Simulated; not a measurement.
## YB6 at several levels of theory

One geometry, relaxed with PBE, and single points on it; plane waves with PAW potentials, scalar-relativistic unless the row names spin-orbit coupling. No spin polarisation. Meshes are on the primitive cell of 7 atoms. Gaps are the least over mesh and band path; pressure is positive in compression. Smearing is Gaussian, 0.10 eV.

```cif
data_structure
_symmetry_space_group_name_H-M 'Pm-3m'
_symmetry_Int_Tables_number 221
_cell_length_a 4.0978
_cell_length_b 4.0978
_cell_length_c 4.0978
_cell_angle_alpha 90.000
_cell_angle_beta 90.000
_cell_angle_gamma 90.000
_cell_volume 68.81
loop_
_atom_site_label
_atom_site_type_symbol
_atom_site_symmetry_multiplicity
_atom_site_Wyckoff_symbol
_atom_site_fract_x
_atom_site_fract_y
_atom_site_fract_z
_atom_site_occupancy
Y1 Y 1 a 0.00000 0.00000 0.00000 1
B1 B 6 f 0.19891 0.50000 0.50000 1
```

```csv
level,cutoff (eV),k mesh,gap (eV),pressure (GPa),rough cost with bands (core-min)
PBE,420,10×10×10,0,0.0,1.1
r2SCAN,500,10×10×10,0,-1.1,1.5
PBE with spin-orbit coupling,420,10×10×10,0,0.0,1.6
LDA,420,10×10×10,0,-7.4,1.1
```

Hardware for the timed runs behind this: 2 threads of Arm Neoverse V1. The hosts were shared, and the program was a development build.
